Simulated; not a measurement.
# MnCuO2 (C2/m): which electronic and magnetic state is lowest, part 2 of 2

Which start takes MnCuO2 (C2/m) lowest in energy?

DFT PBEsol, scalar-relativistic, plane waves, PAW. The steps go on from the part before.

### Step 4. Small parallel starting moments

A COD entry behind a cell of this session may itself be a prediction, so a difference from it is no test against experiment.

Input file input.yaml:

```yaml
crystal:
  lattice:
    - [2.788049033, -1.4388786423, 0.0294265496]
    - [2.788049033, 1.4388786423, 0.0294265496]
    - [-1.4383605334, 0.0, 5.6574645501]
  atoms:
    - { symbol: Mn, position: [0.0, 0.0, 0.0], spin: 0.5 }
    - { symbol: Cu, position: [0.5, 0.5, 0.5], spin: 0.5 }
    - { symbol: O, position: [0.4051564351, 0.4051564351, 0.1799350629] }
    - { symbol: O, position: [0.5948435649, 0.5948435649, 0.8200649371] }
basis:
  ecutwfc: 420
  ecutrho_ratio: 4
kpoints:
  mp_grid: { grid: [14, 14, 6] }
hamiltonian:
  xc: pbesol
scf:
  occupations: { method: gaussian, width: 0.05 }
output:
  forces: true
  stress: true
  eigenvalues: true
  populations: true
magnetization:
  spin_polarized: true
```

Launch:

```console
$ dft run input.yaml --threads 4 --pin off --max-ram 9216MiB --backend cpu --events-out ev --progress --plain --runs-dir out
```

Log:

```text
Warning: RAYON_NUM_THREADS=4 ignored (pool sized by the plan → 4); use --threads N
Engine: dft, x86_64-unknown-linux-gnu
Pseudopotentials: kind: paw
Pseudopotential: Mn, paw, valence charge 15, recommended cutoff 420 eV (normal), Mn.paw
Pseudopotential: Cu, paw, valence charge 19, recommended cutoff 420 eV (normal), Cu.paw
Pseudopotential: O, paw, valence charge 6, recommended cutoff 420 eV (normal), O.paw
Functional definition: PBEsol
  exchange = pbesol_x
  correlation = pbesol_c
Crystal: 4 atoms, lattice volume = 45.513 Å³
Basis set: ecut = 420 eV, 891 PW (Γ), exchange–correlation on 48×48×80 points (8 copies of the dense FFT grid, shifted against one another)
Bands: 29, of which v1, the nominal top of the filled ones, is band 23 counted from 1 (22 counted from 0)
Symmetry: 4 space group operations
Space group: C2/m (ITA 12), of the structure as read, at distance tolerance 3.6e-5 Å
Magnetic group: BNS 12.58 (UNI 65), of the structure as read, at distance tolerance 3.6e-5 Å
k-points: 324 of 1176
Non-local potential: Mn, projectors of the file, l = 0: 3, l = 1: 2, l = 2: 3, l = 3: 1
Non-local potential: Cu, projectors of the file, l = 0: 3, l = 1: 2, l = 2: 3, l = 3: 1
Non-local potential: O, projectors of the file, l = 0: 2, l = 1: 2, l = 2: 1
PAW form: soft (Blöchl's): semilocal exchange-correlation on the pseudo side does not see the compensation charge
PAW frozen core: Mn, regenerated for the run's functional, and the local potential with it (the file was generated under x = pbe(κ = 0.804, μ = 0.2195149727645171), c = pbe(β = 0.06672455060314922))
PAW frozen core: Cu, regenerated for the run's functional, and the local potential with it (the file was generated under x = pbe(κ = 0.804, μ = 0.2195149727645171), c = pbe(β = 0.06672455060314922))
PAW frozen core: O, regenerated for the run's functional, and the local potential with it (the file was generated under x = pbe(κ = 0.804, μ = 0.2195149727645171), c = pbe(β = 0.06672455060314922))
PAW one-centre angular grid: Mn, 590 points (default); XC on 64 Gauss nodes
PAW one-centre angular grid: Cu, 590 points (default); XC on 64 Gauss nodes
PAW one-centre angular grid: O, 110 points (default); XC on 64 Gauss nodes
Initial density: superposition of atomic densities (chi_scale 0.1, normalization cell, long waves kept (reshape's long-wave potential 0.20 eV rms))
Starting moments: Σ|m| = 1 μB on 2 of 4 sites
Initial wavefunctions: pseudopotential atomic-orbital guess
Functional: x = pbesol(κ = 0.804, μ = 0.12345679012345678), c = pbesol(β = 0.046)
SCF iter   1: F=—  HF=-11579.784533 eV  |F-HF|=—  |Δ(HF+E_count)|=         —  Δρ=2.19e-1 (↑2.19e-1 ↓1.49e-1)  dr2=3.55e0  dr2_m=1.36e1  M=3.801 μB ∫|m|=3.842 μB  β_m=0.30  ethr=3.10e-3  ⟨swp⟩=4.8  Hψ=63665  notcnv=0
Mixer restart at iter 1: flushing history
preconditioner: auto → Kerker (q_TF=auto, 2.733 Å⁻¹)  [metal: Δε(μ)=0.005 eV  Ē_g=9.356 eV  σ=0.050 eV  W_gap=0.06  n_scr=16 (ndim 8)  ℏωp=30.1 eV  f_vac=0.000  D(μ)=1.59/eV (n_scr^D=12)]
spin=Collinear: Kerker preconditioning applied to the charge; magnetization (m = ρ↑ − ρ↓) channel mixes plain (no charge-response kernel on spin).
SCF iter   2: F=—  HF=-11579.415889 eV  |F-HF|=—  |Δ(HF+E_count)|=   3.69e-1  Δρ=1.47e-1 (↑1.47e-1 ↓1.16e-1)  dr2=8.90e-1  dr2_m=7.04e0  M=3.908 μB ∫|m|=3.941 μB  β_m=0.64  ethr=3.10e-3  ⟨swp⟩=3.0  Hψ=35613  notcnv=0  defer=628
SCF iter   3: F=—  HF=-11579.149578 eV  |F-HF|=—  |Δ(HF+E_count)|=   2.66e-1  Δρ=4.73e-2 (↑4.73e-2 ↓3.72e-2)  dr2=2.32e0  dr2_m=5.24e-2  M=3.966 μB ∫|m|=4.011 μB  β_m=0.53  ethr=1.94e-3  ⟨swp⟩=3.1  Hψ=35606  notcnv=0  defer=595
SCF iter   4: F=—  HF=-11578.879258 eV  |F-HF|=—  |Δ(HF+E_count)|=   2.70e-1  Δρ=1.57e-2 (↑1.57e-2 ↓1.34e-2)  dr2=2.10e-1  dr2_m=2.28e-3  M=3.997 μB ∫|m|=4.024 μB  β_m=0.44  ethr=1.94e-3  ⟨swp⟩=2.9  Hψ=42354  notcnv=0  defer=538
SCF iter   5: F=—  HF=-11578.827982 eV  |F-HF|=—  |Δ(HF+E_count)|=   5.13e-2  Δρ=4.36e-3 (↑4.36e-3 ↓2.99e-3)  dr2=1.47e-2  dr2_m=1.82e-3  M=3.995 μB ∫|m|=4.023 μB  β_m=0.68  ethr=4.56e-4  ⟨swp⟩=2.0  Hψ=31798  notcnv=0  defer=537
SCF iter   6: F=—  HF=-11578.835127 eV  |F-HF|=—  |Δ(HF+E_count)|=   7.14e-3  Δρ=2.56e-3 (↑2.11e-3 ↓2.56e-3)  dr2=5.67e-3  dr2_m=6.24e-4  M=3.997 μB ∫|m|=4.025 μB  β_m=0.83  ethr=3.19e-5  ⟨swp⟩=2.5  Hψ=30876  notcnv=0  defer=537
SCF iter   7: F=—  HF=-11578.836536 eV  |F-HF|=—  |Δ(HF+E_count)|=   1.41e-3  Δρ=1.18e-3 (↑1.18e-3 ↓8.48e-4)  dr2=1.87e-3  dr2_m=1.64e-5  M=3.997 μB ∫|m|=4.026 μB  β_m=0.82  ethr=1.23e-5  ⟨swp⟩=2.0  Hψ=29004  notcnv=0  defer=537
SCF iter   8: F=—  HF=-11578.836401 eV  |F-HF|=—  |Δ(HF+E_count)|=   1.36e-4  Δρ=2.16e-4 (↑2.16e-4 ↓2.15e-4)  dr2=1.13e-4  dr2_m=1.58e-6  M=3.997 μB ∫|m|=4.027 μB  β_m=0.91  ethr=4.06e-6  ⟨swp⟩=2.5  Hψ=29779  notcnv=0  defer=537
SCF iter   9: F=—  HF=-11578.836436 eV  |F-HF|=—  |Δ(HF+E_count)|=   3.59e-5  Δρ=1.75e-4 (↑1.67e-4 ↓1.75e-4)  dr2=3.85e-5  dr2_m=1.19e-7  M=3.997 μB ∫|m|=4.026 μB  β_m=0.95  ethr=2.46e-7  ⟨swp⟩=2.2  Hψ=26288  notcnv=0  defer=537
SCF iter  10: F=—  HF=-11578.836391 eV  |F-HF|=—  |Δ(HF+E_count)|=   4.57e-5  Δρ=2.87e-5 (↑2.39e-5 ↓2.87e-5)  dr2=1.77e-6  dr2_m=5.76e-8  M=3.997 μB ∫|m|=4.026 μB  β_m=0.98  ethr=8.37e-8  ⟨swp⟩=2.3  Hψ=25280  notcnv=0  defer=537
SCF iter  11: F=—  HF=-11578.836391 eV  |F-HF|=—  |Δ(HF+E_count)|=   1.97e-7  Δρ=1.93e-5 (↑1.93e-5 ↓1.79e-5)  dr2=6.87e-7  dr2_m=1.06e-8  M=3.997 μB ∫|m|=4.026 μB  β_m=0.99  ethr=3.84e-9  ⟨swp⟩=2.2  Hψ=27696  notcnv=0  defer=537
SCF iter  12: F=—  HF=-11578.836391 eV  |F-HF|=—  |Δ(HF+E_count)|=   7.66e-8  Δρ=8.32e-6 (↑7.11e-6 ↓8.32e-6)  dr2=1.21e-7  dr2_m=6.78e-10  M=3.997 μB ∫|m|=4.026 μB  β_m=0.91  ethr=1.49e-9  ⟨swp⟩=2.3  Hψ=25350  notcnv=0  defer=537
SCF iter  13: F=-11578.836391 eV  HF=-11578.836391 eV  |F-HF|=5.73e-8  |Δ(HF+E_count)|=   1.53e-8  Δρ=6.31e-6 (↑6.04e-6 ↓6.31e-6)  dr2=5.34e-8  dr2_m=2.61e-10  M=3.997 μB ∫|m|=4.026 μB  ethr=2.17e-10  ⟨swp⟩=6.9  Hψ=75978  notcnv=0
SCF 1 converged in 13 iterations: F = -11578.836391 eV  dr2 = 5.34e-8
SCF converged after 13 iterations
Magnetization: 3.9973 μB (24.9986 up, 21.0014 down)
Absolute magnetization: 4.0384 μB (∫|ρ↑−ρ↓|, with the PAW one-centre terms)
Spin contamination: 0.0449 ħ² per cell (⟨S²⟩ above its minimum at these occupations)
Per-site moments (μB) at R_I (Å): [(3.1835904387080634, 0.7951450681517074), (0.016098049116306464, 0.7497718180917019), (0.07384636694832232, 0.7497718180917019), (0.07384636694832246, 0.7497718180917019)]
Free energy (F): -11578.836391 eV
Harris-Foulkes:  -11578.836391 eV  (|F-HF|=5.73e-8)
Internal energy: -11578.836156 eV  (E = F + TS)
E sigma→0 (E₀):  -11578.836273 eV
Entropy (-TS):   -0.000235 eV (-0.059 meV/atom)
Fermi energy:    11.584663 eV
--- Per-component energies (eV) ---
  E_band       = -749.581322
  E_kinetic    = 946.832537
  E_local      = -7597.222953  (includes V_loc(G=0)·N_el)
  E_nonlocal   = 739.531174
  E_hartree    = 3213.071020
  E_xc         = -343.905952
  E_vxc        = -442.612797  (∫ρ·V_xc dr)
  E_paw        = -3204.494843  (= ΣΔE_a)
  E_vpaw       = -822.274007  (= ΣTr[D̂ρ^β])
  E_aug_tail   = 0.005025  (compensation charges beyond the density's cutoff)
  E_ewald      = -5333.098593
  E_core_change = 0.446428  (= ΣΔE_core)
  E_smearing   = -0.000235  (= −TS)
  E_closure    = -0.000000  (closes the sum)
  Σ components = -11578.836391   (vs F -11578.836391, Δ=0.00e0)
--- Forces (eV/Å), atoms counted from 1 ---
  atom   1  Mn     0.00000000     0.00000000    -0.00000000
  atom   2  Cu     0.00000000    -0.00000000     0.00000000
  atom   3  O      0.00418754     0.00000000    -0.00286559
  atom   4  O     -0.00418754    -0.00000000     0.00286559
  max |Σ_I F_I| component: 4.34e-19 eV/Å
--- Stress (GPa, compression-positive) ---
       -0.740253       0.000000       0.055613
        0.000000      -0.845510       0.000000
        0.055611       0.000000      -0.798159
  P = ⅓ Tr σ = -0.7946 GPa (-7.946 kbar)
--- Band table (eV; the first three rows and the last of 648) ---
  k-point 0 ↑: bands = ["-100.7315", "-70.4988", "-58.4820", "-58.1781", "-58.1470", "-39.4324", "-39.3877", "-39.1605", "-9.2090", "-7.7454", "2.5767", "4.7523", "4.8123", "6.9278", "7.0734", "8.0173", "8.0499", "8.1555", "8.4138", "8.7385", "8.8847", "9.0429", "9.0432", "9.1003", "11.6401", "12.9291", "13.0261", "16.8621", "18.8064"]
  k-point 1 ↑: bands = ["-100.7315", "-70.4988", "-58.4820", "-58.1781", "-58.1470", "-39.4324", "-39.3877", "-39.1605", "-9.1734", "-7.8001", "2.7645", "4.7765", "4.8377", "6.4759", "7.1007", "7.7763", "7.7917", "8.2272", "8.4285", "8.7487", "9.0712", "9.1264", "9.2364", "9.3219", "11.5609", "12.8591", "13.2377", "16.7134", "18.7027"]
  k-point 2 ↑: bands = ["-100.7315", "-70.4988", "-58.4820", "-58.1781", "-58.1470", "-39.4324", "-39.3877", "-39.1605", "-9.0932", "-7.9181", "3.2507", "4.8278", "4.8932", "5.6323", "7.1367", "7.4565", "7.4807", "8.2766", "8.4392", "8.7378", "9.0674", "9.2972", "9.6967", "9.7153", "11.3588", "12.7052", "13.8374", "16.1463", "18.6577"]
  k-point 323 ↓: bands = ["-100.7150", "-66.4781", "-58.4536", "-58.1782", "-58.1319", "-35.6986", "-35.6637", "-34.8801", "-7.9996", "-7.8377", "4.0608", "4.2538", "5.8519", "6.0096", "6.3457", "6.9218", "8.1675", "9.4352", "9.4542", "9.7079", "10.2909", "11.6446", "12.8025", "13.0063", "13.7025", "14.0823", "14.4576", "16.4982", "21.5386"]
--- Löwdin populations: 4 sites ---
  site symbol       q [e]    m [muB]
     0     Mn     13.7061     3.6834
     1     Cu     18.4099     0.0451
     2      O      6.8447     0.1190
     3      O      6.8447     0.1190
  spilling = 0.004231 (of n_electrons = 46.000000)
```

It took 20 s on 4 threads of Intel Xeon Platinum 8259CL at 2.50GHz (Skylake/Cascade Lake), shared host; peak memory 0.92 GiB.

In short: volume 11.378 Å³/atom, pressure -0.79 GPa, a metal on this mesh, moments in the atoms' spheres Mn 3.18; O 0.07 μB.

The typed moments are small, but the first cycle already holds 3.8 μB per cell: the program filled the open shells as in the free atom, so this is no test of a weak start.

### Step 5. The magnetic starts side by side

Energies have the smearing extrapolated to zero.

| start | from the base state (meV/atom) | gap (eV) | pressure (GPa) | moments in spheres (μB) |
| --- | --- | --- | --- | --- |
| ferromagnetic | 0.0 | metal | -0.79 | Mn 3.18; O 0.07 |
| no spin polarisation | 346.5 | metal | -14.43 | none |
| ferrimagnetic in the cell, signs +- | 0.0 | metal | -0.79 | Mn 3.18; O 0.07 |
| small parallel starting moments | 0.0 | metal | -0.79 | Mn 3.18; O 0.07 |

### Step 6. What came out

What follows sums up all 2 parts.

| quantity | value |
| --- | --- |
| lowest magnetic start | ferromagnetic |
| next in this table | 346.5 meV/atom higher |

**Reading.** The lowest state comes from the start «ferromagnetic», matched within 0.3 meV/atom by «ferrimagnetic in the cell, signs +-», «small parallel starting moments»; the next lies 346.5 meV/atom higher and is the one without spin polarisation. No antiferromagnetic order was run. Only a few orders and starts were tried, so a lower state isn't excluded.
